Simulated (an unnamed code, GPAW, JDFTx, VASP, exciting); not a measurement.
**One calculation of MgSe, 5 ways**

```
Se Mg
1.0
     0.00000    2.72550    2.72550
     2.72550    0.00000    2.72550
     2.72550    2.72550    0.00000
Se Mg
1 1
Direct
  0.50000 0.50000 0.50000
  0.00000 0.00000 0.00000
```

Alike in all runs: task single point; functional PBEsol; k mesh 8 × 8 × 8; occupations gaussian, width 0.1 eV; no spin polarisation; no spin-orbit coupling. Pressure is positive in compression and, in plane waves, holds the error of the finite cutoff.

| program and potentials | plane-wave cutoff (eV) | notes | band gap (eV) | pressure (GPa) |
| --- | --- | --- | --- | --- |
| exciting, all-electron LAPW+lo, shipped species files, valence relativity iora* | - | - | 1.78 | - |
| JDFTx, PseudoDojo-SR-PBEsol-0.4.1-standard with smoothed tails | 1170 | 13 valence electrons an atom on average | 1.77 | -0.01 |
| unnamed code, all-electron LAPW, scalar-relativistic | - | - | 1.77 | -0.05 |
| GPAW, PAW data sets generated for this functional | 800 | 8 valence electrons an atom on average | 1.78 | 0.00 |
| VASP, PBE PAW files Mg, Se, 520 eV | 520 | potentials made for PBE; 4 valence electrons an atom on average | 1.76 | -0.11 |

The band gap spans 1.76 (VASP, PBE PAW files Mg, Se, 520 eV) to 1.78 eV (GPAW, PAW data sets generated for this functional), with all-electron results at 1.77 to 1.78. The pressure spans -0.11 (VASP, PBE PAW files Mg, Se, 520 eV) to 0.00 GPa (GPAW, PAW data sets generated for this functional), with all-electron results at -0.05. Spin-orbit coupling, left out here, moves the band edges of heavy atoms. The gap is indirect and read on the mesh alone.

Differences between rows come from potentials, basis sets and numerical settings, since the functional is the same but for its coding. Runs on potential files found faulty are left out.

How long it took:

|  | exciting | JDFTx | unnamed code | GPAW | VASP |
| --- | --- | --- | --- | --- | --- |
| wall time | - | - | 3.8 s | - | - |
| run on | 1 thread | 1 thread | 1 thread | 1 thread | 1 core |
| processor | Arm Neoverse V2 | Arm Neoverse V2 | Arm Neoverse V2 | Arm Neoverse V1 | Intel Xeon Platinum 8559C (Emerald Rapids) |
| launch command | `OMP_NUM_THREADS=1 exciting_smp` | `jdftx -c 1 -i MgSe.in -o MgSe.out` | `dft run input.yaml --threads 1 --pin off --max-ram 3072MiB --backend cpu --events-out ev --progress --plain --runs-dir out` | `gpaw-setup -f PBEsol Mg Se; OMP_NUM_THREADS=1 python run.py` | `mpirun -np 1 vasp_std > vasp.out` |

Each time is that of a single run on a host shared with other jobs, which can slow it. A run may also have computed things that aren't shown. The unnamed code was a development build.
